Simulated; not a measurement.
# CaF2: a tetragonal deformation path

The task here is to estimate one member of a computed series from the others.

Program: an electronic-structure code. Level of theory: DFT LDA, scalar-relativistic, plane waves, PAW. These are calculated values, not measurements.

### The starting structure

Symmetry: P4/mmm, No. 123, tetragonal system. Conventional cell: a = 3.750 Å, b = 3.750 Å, c = 3.023 Å, α = 90.00°, β = 90.00°, γ = 90.00°. Around Ca (site symmetry 4/mmm) lie 8 F at 2.41 Å. F (site symmetry mmm) has 4 Ca at 2.41 Å in its first shell of neighbours.

Structure file:

```cif
data_structure
_symmetry_space_group_name_H-M 'P 1'
_symmetry_Int_Tables_number 1
_cell_length_a 3.7496
_cell_length_b 3.7496
_cell_length_c 3.0229
_cell_angle_alpha 90.000
_cell_angle_beta 90.000
_cell_angle_gamma 90.000
_cell_volume 42.50
loop_
_atom_site_label
_atom_site_type_symbol
_atom_site_fract_x
_atom_site_fract_y
_atom_site_fract_z
_atom_site_occupancy
Ca1 Ca 0.00000 0.00000 0.50000 1
F1 F 0.00000 0.50000 0.00000 1
F2 F 0.50000 0.00000 0.00000 1
```

It goes back to an entry of the Materials Project, which need not be the stable form.

No relaxation comes first: the listed cell is the starting point.

### Zero of energy

The reference gives a free energy of -3365.8042 eV, pressure -8.13 GPa, largest force 0.000 eV/Å and gap on the mesh 4.90 eV. It was computed beforehand with the settings of the runs below.

Set-up of the first run:

At fixed volume and fractional coordinates, lengths along (0.000, 0.000, 1.000) are scaled against those across it; ρ is that ratio over its starting value.

The input, input.yaml:

```yaml
crystal:
  lattice:
    - [3.9583012, 0.0, 0.0]
    - [0.0, 3.9583012, 0.0]
    - [0.0, 0.0, 2.7124945175]
  atoms:
    - { symbol: Ca, position: [0.0, 0.0, 0.5] }
    - { symbol: F, position: [0.0, 0.5, 0.0] }
    - { symbol: F, position: [0.5, 0.0, 0.0] }
basis:
  ecutwfc: 420
kpoints:
  mp_grid: { grid: [8, 8, 8] }
hamiltonian:
  xc: lda
scf:
  occupations: { method: gaussian, width: 0.05 }
output:
  forces: true
  stress: true
  eigenvalues: true
```

On the command line:

```sh
$ dft run input.yaml --threads 1 --pin off --max-ram 2560MiB --backend cpu --events-out ev --progress --plain --runs-dir out
```

Steps of the session up to this table: Point ρ = 0.850; At ρ = 1.200; At ρ = 0.920; Point ρ = 1.100; ρ = 0.960; Point ρ = 1.050; ρ = 0.800; Point ρ = 1.300.

One table of the session follows, with a row left open; its other results are not shown here.

It belongs to the step «The scan collected». The scan, with free energies counted from the undisturbed cell:

```
    ρ  ΔE (meV/atom)  pressure (GPa)  gap on the mesh (eV)
0.800          264.0            -6.7                  4.13
0.850          137.6            -7.2                  4.50
0.920           34.7            -7.7                  4.86
0.960              ?               ?                     ?
1.000            0.0            -8.1                  4.90
1.050           15.0            -8.3                  4.68
1.100           54.4            -8.5                  4.33
1.200          197.4            -8.6                  3.41
1.300          414.0            -8.4                  2.35
```

**Question.** Estimate the row for ρ = 0.960.

Worked estimate for «ΔE (meV/atom)». A straight line through the neighbours (0.920, 34.7) and (1.000, 0.0) gives 34.7 + (0.0 − 34.7) × (0.960 − 0.920) / (1.000 − 0.920) = 17.4; a parabola fitted to 4 rows on both sides gives 6.9.

As computed: ΔE (meV/atom): 7.6; pressure (GPa): -7.9; gap on the mesh (eV): 4.94. In «ΔE (meV/atom)» the line misses by +9.8 and the parabola by -0.7.

Run times: 9 of the runs behind this (LDA single point; inputs of 3 atoms) took 6 to 7.1 s of wall time each (median 6.4 s), on one thread of Intel Xeon at 2.5 GHz (Skylake/Cascade Lake). The hosts were shared with other jobs. The program was a development build.
